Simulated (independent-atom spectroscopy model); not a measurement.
# InTe: ion backscattering

Material: InTe, density 6.628 g/cm³ (from a DFT-relaxed cell). Calculated for a thin film: kinematic factor at the mean atomic weight, Rutherford cross section in the laboratory frame with L'Ecuyer screening, area = atoms × cross section. Energy loss, isotope splitting and nuclear resonances are left out, resolution is ideal, and atoms about as light as the ion give no peak.

Conditions: 3 MeV ⁷Li ions, scattering angle 165°.

```
energy (keV)  assignment  relative intensity  kinematic factor  cross section (b/sr)
        2359          In                88.7            0.7862                  3.17
        2416          Te               100.0            0.8054                  3.57
```
